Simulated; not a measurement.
BP under changes of volume

One of the cells (11.643 Å³/atom); the others are scaled copies at fixed shape and fractional positions:

```
CELL_PARAMETERS angstrom
3.18832 0.00000 0.00000
-1.59416 2.76116 0.00000
0.00000 0.00000 5.29007
ATOMIC_POSITIONS crystal
P 0.33333 0.66667 0.37459
P 0.66667 0.33333 0.87459
B 0.33333 0.66667 0.00041
B 0.66667 0.33333 0.50041
```

Measurements of this composition are mostly on another form, of space group No. 216.

- Program: an electronic-structure code
- Functional: LDA
- Potentials or basis: all-electron LAPW, scalar-relativistic
- Cutoff: 258 eV (chosen from the basis error)
- Basis error allowed: 0.002 eV/atom
- k mesh: 10 × 10 × 5
- Occupations: fermi-dirac, width 0.05 eV
- Spin: no spin polarisation

```tsv
volume (Å³/atom)	energy over the lowest point (meV/atom)	pressure (GPa)	gap on the mesh (eV)	largest force (eV/Å)
10.944	?	?	?	?
11.177	0.57	2.3	0.89	0.019
11.410	0.00	-1.4	0.98	0.007
11.643	4.50	-4.7	1.06	0.005
11.876	13.61	-7.7	1.14	0.016
12.108	26.89	-10.5	1.17	0.027
12.341	43.94	-12.9	1.20	0.037
```

Question: What does the run at 10.944 Å³/atom give?

Answer: Energy over the lowest point 6.79 meV/atom; pressure 6.3 GPa; gap on the mesh 0.80 eV; largest force 0.033 eV/Å.

Worked out: A Birch-Murnaghan fit of order 3 (a polynomial in V^(-2/3)) to the other rows has its minimum at 11.32 Å³/atom with B0 = V·E''(V) = 177 GPa and B' = 3.8 at fixed shape and positions, which overstates the stiffness. It gives 6.79 meV/atom at 10.944 Å³/atom, against the run's 6.79, and -dE/dV = 6.3 GPa, against 6.3. A parabola through the other rows of the gap, of slope 6.15 eV per unit of ln V there, extrapolates to 0.77 eV, against the run's 0.80.

Energies are extrapolated to zero smearing.

Caveats: an odd mesh through Γ misses points on the zone boundary, where band edges often lie.

Timing: 7 timed runs behind this (LDA single point; inputs of 4 atoms) took 8.3 to 8.9 s of wall time each (median 8.4 s), on 2 threads of Arm Neoverse V1. Launch command: `dft run input.yaml --threads 2 --pin off --max-ram 6144MiB --backend cpu --events-out ev --progress --plain --runs-dir out`. The hosts were shared with other jobs. The program was a development build.
